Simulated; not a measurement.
An input (plane waves, PAW) for MnF2 that has something wrong with it:

```yaml
crystal:
  lattice:
    - [4.8695677651, 1.8e-08, 0.0]
    - [1.8e-08, 4.8695677651, 0.0]
    - [0.0, 0.0, 3.2917947507]
  atoms:
    - { symbol: Mn, position: [0.0, 0.0, 0.0], spin: 5.0 }
    - { symbol: Mn, position: [0.5, 0.5, 0.5], spin: -5.0 }
    - { symbol: F, position: [0.3040368534, 0.3040368534, 0.0] }
    - { symbol: F, position: [0.195963146, 0.804036854, 0.5] }
    - { symbol: F, position: [0.6959631466, 0.6959631466, 0.0] }
    - { symbol: F, position: [0.804036854, 0.195963146, 0.5] }
basis:
  ecutwfc: 500
  ecutrho_ratio: 4
kpoints:
  mp_grid: { grid: [6, 6, 8] }
hamiltonian:
  xc: r2scan
scf:
  occupations: { method: gaussian, width: 0.05 }
  max_iter: 75
output:
  forces: true
  stress: true
magnetization:
  spin_polarized: true
ecutwfc: 0.3
```

Launched as:
```sh
dft run input.yaml --threads 4 --pin off --max-ram 7168MiB --backend cpu --events-out ev --progress --plain --runs-dir out
```

Problem. What is wrong with it?

Solution. A key at the top level, as another program takes it; here it belongs under basis. Against the sound input: ecutwfc: 0.3 (the cap on iterations is only a precaution).

What the program printed:

```
Error: YAML parse error: error: line 28 column 1: unknown field `ecutwfc`, expected one of crystal, accuracy, basis, kpoints, hamiltonian, magnetization, projection, total_charge, correlation, batch, efield, external_charges, scf, relax, neb, saddle, md, ramp, phonons, dielectric, real_time, elastic, magnetic_configurations, gw, evaluate, workflow, output, checkpoint, execution
  --> <input>:28:1
   |
```

The input was refused before any iteration. Run time: 0.02 s on 4 threads of Intel(R) Xeon(R) Platinum 8488C (Sapphire Rapids), on a shared host, peak memory 0.031 GiB. The run before the change (r²SCAN, 500 eV, 6×6×8 mesh) gave:

```tsv
run	P (GPa)	gap on the mesh (eV)	cell moment (μB)	largest force component (eV/Å)
sound	0.0	2.99	0.00	0.008
```

The two runs also differ in their start: the sound one had the moments 4.64, -4.64, 0.00, 0.00, 0.00, 0.00 μB typed, and went on from the state of an earlier run.

The chain of runs began from a cell as deposited in COD, expanded in volume.

Of that run: Semilocal functionals underestimate band gaps, commonly by a third or more. The run wasn't fully tested for a lower electronic state.
